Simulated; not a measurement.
Does KPbI3 in Pm-3m form from KI and PbI2?

Plane-wave DFT with scalar-relativistic PAW potentials, cutoff 420 eV, Γ-centred meshes chosen by cell and gap, Gaussian smearing with energies taken to zero width. Every cell was relaxed (cell and atoms) in a run of its own, within the symmetry of its start. Functional: PBEsol.

The ternary relaxed to Pm-3m, 5 atoms in the computed cell, a = 6.231 Å; sites (symmetry × multiplicity) K m-3m × 1, Pb m-3m × 1, I 4/mm.m × 3.

Total energies hold large constants for each element; a whole number of eV per atom of each element is taken off below, which cancels in a balanced reaction.

```csv
compound,lowest structure computed,structures tried,V (Å³/atom),gap on mesh (eV),"E (eV per formula unit, common shift removed)"
KPbI3,Pm-3m,1,48.38,1.17,-5.1168
KI,Fm-3m,1,42.98,3.87,-3.2552
PbI2,P-3m1,3,42.13,2.15,-2.3590
```

Question: Balance the reaction and work out its energy at 0 K.

Answer: The balance is KI + PbI2 → KPbI3. ΔE = 0.497 eV per formula unit, 99 meV/atom, and the volume changes by 13.9 %. This form of the ternary lies above these binaries, so at 0 K it is at best metastable, by at least this much. Against the elements it is bound by 0.86 eV/atom, 9 times the size of this reaction energy: the binaries together are bound more strongly still, and stability is decided by the small difference. A lower form of a binary that wasn't tried would raise the value, and a lower form of the ternary would lower it.

Spin-orbit coupling is left out, which matters for the bands of heavy elements. An odd mesh misses points on the zone edge, so a gap read on it can be too wide. Each cell of PbI2 holds layers, and where no dispersion correction was added their binding is poorly described. For Tl, Pb and Bi spin-orbit coupling shifts energies too.

Cost: 6 timed runs behind this took 1.5 to 29 s of wall time each (median 5.2 s), on 1 to 4 threads of various AMD EPYC, Arm Neoverse and Intel Xeon processors (where recorded). Launch command of the longest: `dft run input.yaml --threads 1 --pin off --max-ram 2560MiB --backend cpu --events-out ev --progress --plain --runs-dir out`. Some hosts were shared with other jobs. The program was a development build.
